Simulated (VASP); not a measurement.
The system is SnPd.

```xyz
8
Lattice="6.1300 0.0000 0.0000 0.0000 3.8700 0.0000 0.0000 0.0000 6.3200" Properties=species:S:1:pos:R:3 pbc="T T T"
Sn    5.0143    2.9025    3.7288
Sn    1.1157    0.9675    2.5912
Sn    4.1807    0.9675    0.5688
Sn    1.9493    2.9025    5.7512
Pd    6.0871    2.9025    1.1502
Pd    0.0429    0.9675    5.1698
Pd    3.1079    0.9675    4.3102
Pd    3.0221    2.9025    2.0098
```

| Property | Result |
| --- | --- |
| Program | VASP 6.6.1 |
| Task | relaxation of cell and atoms |
| Functional | r2SCAN |
| Potentials or basis | VASP PAW PBE potentials, release 64 (Sn_d, Pd) |
| Cutoff | 600 eV |
| k mesh | 6 × 10 × 6 |
| Occupations | methfessel-paxton, width 0.1 eV |
| Spin | no spin polarisation |

At the start: pressure 4.6 GPa; volume 18.74 Å³/atom.

Q: Where does the relaxation end?

A: Over 13 steps the energy falls by 15.6 meV/atom and the volume is 19.50 Å³/atom (+4.0 %); space group Pnma (No. 62, to 0.05 Å).

Step by step:
| step | energy change (eV) | largest force (eV/Å) | pressure (GPa) | volume (Å³) |
| --- | --- | --- | --- | --- |
| 1 | 0.0000 | 0.2502 | 4.60 | 149.93 |
| 2 | 0.0104 | 0.2424 | -4.60 | 161.92 |
| 3 | -0.0822 | 0.2396 | -0.27 | 155.54 |
| 4 | -0.0965 | 0.1731 | -0.19 | 155.51 |
| 5 | -0.1150 | 0.1362 | 0.17 | 155.40 |
| 6 | -0.1208 | 0.0798 | -0.24 | 156.03 |
| 7 | -0.1221 | 0.0460 | -0.51 | 156.49 |
| 8 | -0.1234 | 0.0288 | 0.38 | 155.45 |
| 9 | -0.1240 | 0.0212 | 0.06 | 155.81 |
| 10 | -0.1240 | 0.0212 | 0.05 | 155.82 |
| 11 | -0.1243 | 0.0138 | 0.04 | 155.87 |
| 12 | -0.1245 | 0.0143 | 0.00 | 155.95 |
| 13 | -0.1246 | 0.0050 | 0.00 | 155.98 |

Final structure:
```xyz
8
Lattice="6.1423 0.0000 0.0000 0.0000 3.9372 0.0000 0.0000 0.0000 6.4500" Properties=species:S:1:pos:R:3 pbc="T T T"
Sn    4.9649    2.9529    3.8153
Sn    1.1774    0.9843    2.6347
Sn    4.2485    0.9843    0.5903
Sn    1.8937    2.9529    5.8597
Pd    6.0849    2.9529    1.2287
Pd    0.0573    0.9843    5.2213
Pd    3.1284    0.9843    4.4537
Pd    3.0138    2.9529    1.9963
```

Caveat: the PAW data sets were made with another functional, which shifts forces and pressure a little.

Time and hardware: the r2SCAN cell relaxation behind this (8 atoms in its input) took 76 min on 4 MPI ranks of Intel Xeon Platinum 8488C (Sapphire Rapids). Launch command: `mpirun -np 4 vasp_std > vasp.out`. The host was shared, so the time is rough.
